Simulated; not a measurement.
# CsCdF3: the cost of one run

Computed with an electronic-structure code (DFT PBEsol, scalar-relativistic, plane waves, PAW, unless a step's input says otherwise).

16 further runs of the same task are left out: 16 set aside as unsound or not needed.

## Step 1: The starting structure

It takes space group Pm-3m (No. 221, cubic). Conventional cell: a = 4.462 Å, b = 4.462 Å, c = 4.462 Å, α = 90.00°, β = 90.00°, γ = 90.00°. Cs (site symmetry m-3m) is surrounded by 12 F at 3.16 Å. Cd (site symmetry m-3m) has 6 F at 2.23 Å as nearest neighbours. F (site symmetry 4/mmm) is surrounded by 2 Cd at 2.23 Å and 4 Cs at 3.16 Å.

As a file:

```
Cs Cd F
1.0
     4.46243    0.00000    0.00000
     0.00000    4.46243    0.00000
     0.00000    0.00000    4.46243
Cs Cd F
1 1 3
Direct
  0.00000 0.00000 0.00000
  0.50000 0.50000 0.50000
  0.00000 0.50000 0.50000
  0.50000 0.00000 0.50000
  0.50000 0.50000 0.00000
```

It goes back to an entry of the Materials Project.

It is the result of an earlier relaxation at this level (volume 17.77 Å³/atom; gap on the mesh: 3.23 eV).

## Step 2: The scan

The energy is mapped over volume and the cell's shape.

- volume per atom: 7 values from 16.35 to 19.19 Å³
- length along [111] over the lengths across it, relative to the cubic cell: 7 values from 0.923 to 1.083

Nothing else is relaxed (symmetry fixes all fractional coordinates). Energies count from the relaxed crystal. Points are written as (first, second).

## Step 3: The run at (16.35 Å³, 1.083)

File input.yaml:

```yaml
crystal:
  lattice:
    - [4.3432800568, 0.1176143618, 0.1176143618]
    - [0.1176143618, 4.3432800568, 0.1176143618]
    - [0.1176143618, 0.1176143618, 4.3432800568]
  atoms:
    - { symbol: Cs, position: [0.0, 0.0, 0.0] }
    - { symbol: Cd, position: [0.5, 0.5, 0.5] }
    - { symbol: F, position: [0.0, 0.5, 0.5] }
    - { symbol: F, position: [0.5, 0.0, 0.5] }
    - { symbol: F, position: [0.5, 0.5, 0.0] }
basis:
  ecutwfc: 520.0
kpoints:
  mp_grid: { grid: [6, 6, 6] }
hamiltonian:
  xc: pbesol
scf:
  occupations: { method: gaussian, width: 0.05 }
output:
  forces: true
  stress: true
  eigenvalues: true
```

The run is started by

```sh
$ dft run input.yaml --threads 1 --pin off --max-ram 2048MiB --backend cpu --events-out ev --progress --plain --runs-dir out
```

**Question.** How long does this run take on 1 thread of Arm Neoverse V1, shared host, and how much memory does it need?

About 6.2 s, with a peak of 0.4 GiB.
